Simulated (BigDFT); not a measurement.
# AlAs in BigDFT: convergence with k mesh

Input of the first run (k mesh 2 × 2 × 2); the others differ in this setting and in those tied to it:

Contents of input.yaml:

```yaml
dft:
  hgrids: [0.5403, 0.5403, 0.55]
  rmult: [10.0, 8.0]
  ixc: PBE
  gnrm_cv: 3.e-05
  ncong: 2
  idsx: 6
  itermax: 80
  nrepmax: 2
kpt:
  method: mpgrid
  ngkpt: [2, 2, 2]
ig_occupation:
  Al: {3p: 1.0, 3s: 2.0}
  As: {4p: 3.0, 4s: 2.0}
posinp:
  units: angstroem
  cell: [4.002790067, 4.002790067, 5.6608]
  positions:
  - {As: [3.951604389, 2.010463354, 4.248110565]}
  - {As: [1.950209355, 0.0090683209, 1.417710565]}
  - {Al: [1.996169391, 1.983584619, 2.871930459]}
  - {Al: [3.997564425, 3.984979652, 0.0415304592]}
```

Potentials or basis: GTH-PBE (Al q3, As q5).

Launch:

```sh
$ OMP_NUM_THREADS=1 bigdft  # reads input.yaml, psppar.Al, psppar.As
```

The cell isn't the ideal one: atoms moved at random.

Hardware: 1 thread of Intel(R) Xeon(R) Platinum 8488C (Sapphire Rapids), with other jobs on the host.

**Question.** The values tried are 2 × 2 × 2, 3 × 3 × 2, 4 × 4 × 3, 5 × 5 × 4, 6 × 6 × 4, 7 × 7 × 5, 8 × 8 × 6, loosest first. From which on does the energy stay within 1 meV/atom of the tightest run that finished?

**Answer.** From 7 × 7 × 5 on.

```tsv
k mesh	energy less the tightest run, at zero smearing (meV/atom)	pressure (GPa)	largest force (eV/Å)	SCF cycles	CPU time (s)	peak memory (GiB)
2 × 2 × 2	370.03	4.57	0.663	13	28	0.43
3 × 3 × 2	71.45	3.01	0.655	13	35	0.53
4 × 4 × 3	19.62	2.75	0.655	13	94	1.4
5 × 5 × 4	5.84	2.68	0.654	13	190	2.6
6 × 6 × 4	1.86	2.66	0.654	13	290	3.8
7 × 7 × 5	0.48	2.66	0.654	13	500	6.1
8 × 8 × 6	0.00	2.66	0.654	13	730	9.7
```

Against the tightest run, the pressure stays within 0.1 GPa from 4 × 4 × 3 on; the largest force stays within 0.005 eV/Å from 3 × 3 × 2 on. Meshes of other sizes hit other points, so gaps and Fermi surfaces needn't settle smoothly. The tightest run that finished is the yardstick and may itself not be fully converged.

Caveat, for the tightest run too: the log prints the pressure with the opposite sign.
